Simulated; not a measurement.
SnTe under changes of volume

One of the cells (31.281 Å³/atom); the others are scaled copies at fixed shape and fractional positions:

```
Te Sn
1.0
     0.00000    3.15085    3.15085
     3.15085    0.00000    3.15085
     3.15085    3.15085    0.00000
Te Sn
1 1
Cartesian
  3.1509 3.1509 3.1509
  0.0000 0.0000 0.0000
```

* Program: an electronic-structure code
* Functional: r2SCAN
* Potentials or basis: all-electron LAPW, scalar-relativistic
* Cutoff: 185 eV (chosen from the basis error)
* Basis error allowed: 0.001 eV/atom
* k mesh: 7 × 7 × 7
* Occupations: fermi-dirac, width 0.05 eV
* Spin: no spin polarisation

| volume (Å³/atom) | energy over the lowest point (meV/atom) | pressure (GPa) |
| --- | --- | --- |
| 29.404 | 42.14 | 5.1 |
| 30.030 | 24.90 | 3.8 |
| 30.656 | 12.54 | 2.6 |
| 31.281 | 4.55 | 1.5 |
| 31.907 | ? | ? |
| 32.532 | 0.00 | -0.3 |
| 33.158 | 2.69 | -1.1 |

Task: What does the run at 31.907 Å³/atom give?

Result: Energy over the lowest point 0.51 meV/atom; pressure 0.6 GPa.

Worked out: A Birch-Murnaghan fit of order 3 (a polynomial in V^(-2/3)) to the other rows has its minimum at 32.31 Å³/atom with B0 = V·E''(V) = 44 GPa and B' = 4.4. It gives 0.50 meV/atom at 31.907 Å³/atom, against the run's 0.51, and -dE/dV = 0.6 GPa, against 0.6.

Energies are extrapolated to zero smearing.

Time and hardware: 7 timed runs behind this (r2SCAN single point; inputs of 2 atoms) needed 9 to 10 s of wall time each (median 9.8 s), on one thread of Arm Neoverse V1. Launch command: `dft run input.yaml --threads 1 --pin off --max-ram 3072MiB --backend cpu --events-out ev --progress --plain --runs-dir out`. The hosts were shared, so the times are rough. The program was a development build.
